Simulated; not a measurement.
Ti2Ag:

```xyz
3
Lattice="-1.4727 1.4727 5.9120 1.4727 -1.4727 5.9120 1.4727 1.4727 -5.9120" Properties=species:S:1:pos:R:3 pbc="T T T"
Ag    0.0000    0.0000    0.0000
Ti    0.0000    0.0000    7.9399
Ti    0.0000    0.0000    3.8840
```

The cell comes from a database or a generator and needn't be the stable form of this composition.

| Quantity | Value |
| --- | --- |
| Program | unnamed code |
| Task | single point |
| Functional | PBEsol |
| Potentials or basis | all-electron LAPW, scalar-relativistic |
| Cutoff | 236 eV (chosen from the basis error) |
| Basis error allowed | 0.001 eV/atom |
| k mesh | 13 × 13 × 13 |
| Occupations | fermi-dirac, width 0.05 eV |
| Spin | no spin polarisation |

On this cell: pressure -3.4 GPa; largest force under 0.003 eV/Å; band gap on the k mesh none (metal or under the smearing width).

The same run follows on a disturbed copy (atoms moved at random, drawn with an rms of 0.05 Å):

```xyz
3
Lattice="-1.4727 1.4727 5.9120 1.4727 -1.4727 5.9120 1.4727 1.4727 -5.9120" Properties=species:S:1:pos:R:3 pbc="T T T"
Ag   -0.0537   -0.0295    0.0351
Ti   -0.0372    0.0316    7.9055
Ti   -0.0228    0.0136    3.8667
```

**Question.** What does the disturbed cell give?

**Answer.** The energy (extrapolated to zero smearing) moves by +5.2 meV/atom; pressure -3.4 GPa; largest force 0.325 eV/Å; band gap on the k mesh none (metal or under the smearing width).

Forces on the atoms (eV/Å):
```
Ag   0.070  0.166 -0.267
Ti   0.025 -0.178  0.272
Ti  -0.094  0.012 -0.005
```

Stress tensor (GPa, compression positive):
```
-3.44  0.01 -0.18
 0.01 -3.46  0.01
-0.18  0.01 -3.22
```

Of two timed runs behind this (PBEsol single point; inputs of 3 atoms), the shorter took 40 s of wall time and the longer 7 min, on 2 threads of Arm Neoverse V1. Launch command: `dft run input.yaml --threads 2 --pin off --max-ram 8192MiB --backend cpu --events-out ev --progress --plain --runs-dir out`. The hosts were shared, and the program was a development build.
